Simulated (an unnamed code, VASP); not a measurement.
Two plane-wave programs on AgI

Contents of INCAR:

```
SYSTEM = AgI
PREC = Accurate
ENCUT = 520
EDIFF = 1E-7
ISMEAR = -1
SIGMA = 0.05
LREAL = .FALSE.
LASPH = .TRUE.
NELM = 60
ALGO = Normal
ISIF = 2
LWAVE = .FALSE.
LCHARG = .FALSE.
GGA = PS
NBANDS = 16
```

File KPOINTS:

```
Automatic mesh
0
G
  8 8 8
  0 0 0
```

File POSCAR:

```
AgI
1.0
    0.0000000000      3.1449957508      3.1449957508
    3.1449957508      0.0000000000      3.1449957508
    3.1449957508      3.1449957508      0.0000000000
I Ag
1 1
Direct
    0.5000000000      0.5000000000      0.5000000000
    0.0000000000      0.0000000000      0.0000000000
```

input.yaml

```yaml
crystal:
  lattice:
    - [0.0, 3.1449957508, 3.1449957508]
    - [3.1449957508, 0.0, 3.1449957508]
    - [3.1449957508, 3.1449957508, 0.0]
  atoms:
    - { symbol: I, position: [0.5, 0.5, 0.5] }
    - { symbol: Ag, position: [0.0, 0.0, 0.0] }
hamiltonian:
  xc: pbesol
  pseudopotentials: { kind: paw }
kpoints:
  mp_grid: { grid: [8, 8, 8] }
scf:
  occupations: { method: fermi_dirac, width: 0.05 }
output:
  forces: true
  stress: true
  eigenvalues: true
```

Change from the starting cell: volume scaled by 1.06.

Alike in both runs: task single point; functional PBEsol; k mesh 8 × 8 × 8; occupations fermi-dirac, width 0.05 eV; no spin polarisation.

```csv
,VASP,unnamed code
version,VASP 6.6.1,unnamed code
potentials or method,"VASP PAW PBE potentials, release 64 (I, Ag)",unnamed-code PAW
plane-wave cutoff (eV),520,420
valence electrons in the cell,18,36
```

|  | VASP | unnamed code | unnamed code less VASP |
| --- | --- | --- | --- |
| gap on the k mesh at the Fermi level (eV) | 0.78 | 0.78 | +0.001 |
| least direct gap on the mesh (eV) | 1.94 | 1.94 | +0.001 |
| pressure (GPa) | -4.7 | -4.7 | +0.03 |

The two sets of potentials don't hold the same shells in valence.

Caveats: spin-orbit coupling is left out, which moves the levels of the heavy elements; the PAW data sets were made with another functional, which shifts forces and pressure a little (VASP); the PAW data sets come from PBE, with cores solved anew for the run's functional, which leaves a small shift of forces and pressure (unnamed code). A k mesh can miss the band edges.

Run times:

|  | VASP | unnamed code |
| --- | --- | --- |
| wall time | not given | 0.85 s |
| run on | 1 core | 2 threads |
| processor | Intel Xeon Platinum 8488C (Sapphire Rapids) | Intel Xeon Platinum 8488C (Sapphire Rapids) |
| launch command | `mpirun -np 1 vasp_std > vasp.out` | `dft run input.yaml --threads 2 --pin off --max-ram 5632MiB --backend cpu --events-out ev --progress --plain --runs-dir out` |

Each time is that of a single run on a shared host, so it is rough. A time includes anything else that the run computed. The unnamed code was a development build. These times show the scale of the cost.
